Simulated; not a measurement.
Input deck for the program, then the block of the output on the nuclei.

The cell is a Materials Project structure (computed, not necessarily an observed phase), taken as it stands.

```yaml
crystal:
  lattice:
    - [3.386313, -4.321469, 0.0]
    - [3.386313, 4.321469, 0.0]
    - [-2.915794, 0.0, 6.568489]
  atoms:
    - { symbol: Na, position: [0.669249, 0.330751, 0.25] }
    - { symbol: Na, position: [0.330751, 0.669249, 0.75] }
    - { symbol: Mg, position: [0.0, 0.0, 0.0] }
    - { symbol: Mg, position: [0.0, 0.0, 0.5] }
    - { symbol: S, position: [0.321557, 0.678443, 0.25] }
    - { symbol: S, position: [0.678443, 0.321557, 0.75] }
    - { symbol: O, position: [0.316921, 0.871627, 0.135914] }
    - { symbol: O, position: [0.128373, 0.683079, 0.364086] }
    - { symbol: O, position: [0.683079, 0.128373, 0.864086] }
    - { symbol: O, position: [0.871627, 0.316921, 0.635914] }
    - { symbol: O, position: [0.254602, 0.406787, 0.104385] }
    - { symbol: O, position: [0.593213, 0.745398, 0.395615] }
    - { symbol: O, position: [0.745398, 0.593213, 0.895615] }
    - { symbol: O, position: [0.406787, 0.254602, 0.604385] }
    - { symbol: F, position: [0.922175, 0.077825, 0.25] }
    - { symbol: F, position: [0.077825, 0.922175, 0.75] }
kpoints:
  mp_grid: { grid: [4, 4, 3] }
scf:
  occupations: { method: fermi_dirac, width: 0.02 }
hamiltonian:
  xc: r2scan
  pseudopotentials: { kind: paw }
output:
  forces: true
  stress: true
  populations: true
  efg:
    quadrupole_moments_barn: { Na: 0.104, Mg: 0.1994, S: -0.0694, O: -0.02558 }
    contact_densities: true
```

```sh
dft run input.yaml --threads 1 --pin off --max-ram 2560MiB --backend cpu --events-out ev --progress --plain --runs-dir out
```

Of the output, the block on the nuclei alone is shown; the set-up, the SCF iterations, energies, forces and stress are cut. One atom of each set with nearly equal values is shown.

```
--- PAW observables at the nuclei: V_zz in 10²¹ V/m², potentials from the cell's mean, atoms counted from 1 ---
  atom   1  Na V_zz =    -1.556612   η = 0.6629   by run symmetry: allowed   C_q = -3.9144 MHz
            electrostatic potential = -978.328933 V   contact ρ = 5892.252646 e/Å³
  atom   3  Mg V_zz =    -2.511378   η = 0.4056   by run symmetry: allowed   C_q = -12.1085 MHz
            electrostatic potential = -1100.836543 V   contact ρ = 7780.822813 e/Å³
  atom   5  S  V_zz =    +0.484187   η = 0.4155   by run symmetry: allowed   C_q = -0.8125 MHz
            electrostatic potential = -1622.639440 V   contact ρ = 19724.861122 e/Å³
  atom   7  O  V_zz =   +14.621746   η = 0.0313   by run symmetry: allowed   C_q = -9.0439 MHz
            electrostatic potential = -619.027790 V   contact ρ = 2152.038007 e/Å³
  atom  11  O  V_zz =   +14.609776   η = 0.0293   by run symmetry: allowed   C_q = -9.0365 MHz
            electrostatic potential = -619.158582 V   contact ρ = 2151.998234 e/Å³
  atom  15  F  V_zz =    +4.758483   η = 0.5286   by run symmetry: allowed
            electrostatic potential = -736.632684 V   contact ρ = 3118.494708 e/Å³
```

The run took 46 s of wall time (46 s of CPU time) and 1 GiB at its peak, on 1 thread of Arm Neoverse V1 (aarch64; 8 cores open to the job, memory cap 2.5 GiB, no GPU), a shared host with a load of 0.4 a core.

The largest force is 0.4 eV/Å, so the atoms aren't at the calculated equilibrium and relaxing them would move these values.
